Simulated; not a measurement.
Debugging relaxations under a series of pressures of PbS, space group P-6m2 (the Python package of the program (0.2.0)).

`compress_pbs.py`
```python
# -*- coding: utf-8 -*-
import logging
import sys
import warnings

import dft as az
from ase import Atoms
import numpy as np
import pandas as pd

logging.basicConfig(stream=sys.stdout, format="%(levelname)s %(message)s")
logger = logging.getLogger("run")
logger.setLevel(logging.INFO)

def edges_and_angles(cell):
    cell = np.asarray(cell)
    a, b, c = np.linalg.norm(cell, axis=1)
    cosines = cell[1] @ cell[2] / (b * c), cell[0] @ cell[2] / (a * c), cell[0] @ cell[1] / (a * b)
    return (a, b, c, *np.degrees(np.arccos(cosines)))

warnings.simplefilter("ignore", az.DeckWarning)

atoms = Atoms(
    ["Pb", "S"],
    scaled_positions=[
        (0.0, 0.0, 0.0),
        (2 / 3, 1 / 3, 0.5),
    ],
    cell=[
        (4.08969769, 0.0, 0.0),
        (-2.04484884, 3.54178209, 0.0),
        (0.0, 0.0, 3.788167),
    ],
    pbc=True,
)
xtal = az.Crystal.from_ase(atoms)

job = xtal.calculation()
job = job.functional("lda")
job = job.basis(450)
job = job.kpoints(6)
job = job.occupations("fixed")

rows = []
for pressure in [0, 5, 10, 20]:
    result = job.relax(cell=True, pressure=pressure, max_steps=100).run(threads=1)
    cell = result.lattice.cell_ang
    n_atoms = len(result.lattice.sites)
    volume = abs(np.linalg.det(cell)) / n_atoms
    enthalpy = result.report["free_energy_ev"] / n_atoms + pressure * volume / 160.21766
    rows.append((pressure, volume, enthalpy, *edges_and_angles(cell)))
    logger.info(f"{pressure} GPa done: {volume:.4f} A^3/atom")

table = pd.DataFrame(rows, columns=["P_GPa", "V_A3_atom", "H_eV_atom", "a", "b", "c", "alpha", "beta", "gamma"])
print(table.round(4).to_string(index=False))
p, v = np.array([row[0] for row in rows], float), np.array([row[1] for row in rows])
print("mean bulk modulus between rows (GPa):", np.round(-np.diff(p) / np.diff(np.log(v)), 1))
```

```console
$ python compress_pbs.py
RunWarning: iter 1: σ=0 fill of 10 bands saw a band overlap (occupied 7.5888 eV > unoccupied 6.8807 eV) — on an unconverged iterate often a transient of an unconverged empty band; one that stands at the close is told there (band_overlap_at_count); if the run fails to converge, the spectrum is likely genuinely metallic at σ=0 — use a smearing of finite width or the tetrahedron method (which not every kind of run takes: see the entry of scf.occupations.method in the input reference), with at [...]
RunWarning: the bands overlap at the fill by count (10 filled at each k-point of a channel): the highest filled level, 8.813245 eV at k-index 24, stands 1.0730 eV over the lowest empty one, 7.740207 eV at k-index 27, so that a fill of the lowest levels lies lower and no gap is reported. A metal, or a carrier in a host's bands, wants a smearing of finite width or the tetrahedron method (`scf.occupations.method`). A defect's level that its images broaden is meant whole, and this fill is then the [...]
INFO 0 GPa done: 25.2755 A^3/atom
INFO 5 GPa done: 23.4780 A^3/atom
INFO 10 GPa done: 22.1262 A^3/atom
INFO 20 GPa done: 20.1197 A^3/atom
 P_GPa  V_A3_atom  H_eV_atom      a      b      c  alpha  beta  gamma
     0    25.2755 -6236.3450 3.9625 3.9625 3.7175   90.0  90.0  120.0
     5    23.4780 -6235.5860 3.8320 3.8320 3.6924   90.0  90.0  120.0
    10    22.1262 -6234.8753 3.7232 3.7232 3.6861   90.0  90.0  120.0
    20    20.1197 -6233.5606 3.5434 3.5434 3.7006   90.0  90.0  120.0
mean bulk modulus between rows (GPa): [ 67.8  84.3 105.2]
```
(Warnings from the package without file and line, shortened, repeats left out.)

No error stopped it. What is wrong with the input all the same?

The fault: fixed occupations, though the bands overlap at this level of theory. Mended:

The script, `compress_pbs.py`:
```python
# -*- coding: utf-8 -*-
import logging
import sys
import warnings

import dft as az
from ase import Atoms
import numpy as np
import pandas as pd

logging.basicConfig(stream=sys.stdout, format="%(levelname)s %(message)s")
logger = logging.getLogger("run")
logger.setLevel(logging.INFO)

def edges_and_angles(cell):
    cell = np.asarray(cell)
    a, b, c = np.linalg.norm(cell, axis=1)
    cosines = cell[1] @ cell[2] / (b * c), cell[0] @ cell[2] / (a * c), cell[0] @ cell[1] / (a * b)
    return (a, b, c, *np.degrees(np.arccos(cosines)))

warnings.simplefilter("ignore", az.DeckWarning)

atoms = Atoms(
    ["Pb", "S"],
    scaled_positions=[
        (0.0, 0.0, 0.0),
        (2 / 3, 1 / 3, 0.5),
    ],
    cell=[
        (4.08969769, 0.0, 0.0),
        (-2.04484884, 3.54178209, 0.0),
        (0.0, 0.0, 3.788167),
    ],
    pbc=True,
)
xtal = az.Crystal.from_ase(atoms)

job = xtal.calculation()
job = job.functional("lda")
job = job.basis(450)
job = job.kpoints(6)
job = job.occupations("fermi_dirac", width=0.05)

rows = []
for pressure in [0, 5, 10, 20]:
    result = job.relax(cell=True, pressure=pressure, max_steps=100).run(threads=1)
    cell = result.lattice.cell_ang
    n_atoms = len(result.lattice.sites)
    volume = abs(np.linalg.det(cell)) / n_atoms
    enthalpy = result.report["free_energy_ev"] / n_atoms + pressure * volume / 160.21766
    rows.append((pressure, volume, enthalpy, *edges_and_angles(cell)))
    logger.info(f"{pressure} GPa done: {volume:.4f} A^3/atom")

table = pd.DataFrame(rows, columns=["P_GPa", "V_A3_atom", "H_eV_atom", "a", "b", "c", "alpha", "beta", "gamma"])
print(table.round(4).to_string(index=False))
p, v = np.array([row[0] for row in rows], float), np.array([row[1] for row in rows])
print("mean bulk modulus between rows (GPa):", np.round(-np.diff(p) / np.diff(np.log(v)), 1))
```

With that change:

Output of `python compress_pbs.py`:
```text
INFO 0 GPa done: 25.0468 A^3/atom
INFO 5 GPa done: 23.2761 A^3/atom
INFO 10 GPa done: 21.8611 A^3/atom
INFO 20 GPa done: 19.5082 A^3/atom
 P_GPa  V_A3_atom  H_eV_atom      a      b      c  alpha  beta  gamma
     0    25.0468 -6236.3560 3.9412 3.9412 3.7239   90.0  90.0  120.0
     5    23.2761 -6235.6040 3.8127 3.8127 3.6978   90.0  90.0  120.0
    10    21.8611 -6234.9000 3.6960 3.6960 3.6958   90.0  90.0  120.0
    20    19.5082 -6233.6186 3.4762 3.4762 3.7283   90.0  90.0  120.0
mean bulk modulus between rows (GPa): [68.2 79.7 87.8]
```

Notes:
- Absolute energies stand on the zero of these potentials, so only differences at equal settings mean something.
- At a fixed pressure a relaxation lowers the enthalpy F + PV, while F alone can rise.
- For a metal this k-point mesh is coarse: on a finer one energies can move by several to tens of meV an atom and pressures by half a GPa or more, differences at one mesh by less.
- Spin-orbit coupling, which matters for elements this heavy, is left out.
- This cell is a computed structure, which may not be the phase found in nature.
- Symmetry holds the cell in this phase, whether or not it is the stable one at each pressure.
- By the engine's processor time: 61 s on 1 thread of Intel(R) Xeon(R) Processor @ 2.30GHz, with other jobs on the host, peak memory 0.57 GiB.
